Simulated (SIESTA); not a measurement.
**TiPd under changes of volume**

One of the cells (15.313 Å³/atom); the others are scaled copies at fixed shape and fractional positions:

```
Pd Ti
1.0
     2.81471    0.00000    0.00000
     0.00000    2.81471    0.00000
     0.00000    0.00000    3.86576
Pd Ti
1 1
Cartesian
  1.4074 1.4074 1.9329
  0.0000 0.0000 0.0000
```

The cell comes from a database or a generator and needn't be the stable form of this composition.

| Quantity | Value |
| --- | --- |
| Program | SIESTA 5.4.2 |
| Functional | LDA |
| Potentials or basis | PseudoDojo 0.4 standard (LDA files) |
| Basis | DZP (energy shift 0.003 Ry; two zetas on semicore shells) |
| Grid cutoff | 800 Ry |
| Energy shift | 0.003 Ry |
| k mesh | 9 × 9 × 7 |
| Occupations | fermi-dirac, width 0.05 eV |
| Spin | no spin polarisation |

```csv
volume (Å³/atom),energy over the lowest point (meV/atom),pressure (GPa)
14.395,0.00,2.1
14.701,0.08,-1.9
15.007,7.36,-5.5
15.313,21.12,-8.7
15.620,40.48,-11.5
15.926,?,?
16.232,93.70,-16.2
```

What does the run at 15.926 Å³/atom give?

Energy over the lowest point 64.84 meV/atom; pressure -13.9 GPa.

Worked out: A Birch-Murnaghan fit of order 3 (a polynomial in V^(-2/3)) to the other rows has its minimum at 14.54 Å³/atom with B0 = V·E''(V) = 191 GPa and B' = 4.8 at fixed shape and positions, which overstates the stiffness. It gives 64.89 meV/atom at 15.926 Å³/atom, against the run's 64.84, and -dE/dV = -14.0 GPa, against -13.9.

Energies are extrapolated to zero smearing.

Caveats: the basis of atomic orbitals isn't converged, which shifts pressures, moduli and gaps.

Cost: 7 timed runs behind this (LDA single point; inputs of 2 atoms) needed 73 to 83 s of wall time each (median 77 s), on one thread of Arm Neoverse V2. Launch command of the longest: `siesta < TiPd.fdf > TiPd.out 2>&1`. The hosts were shared with other jobs.
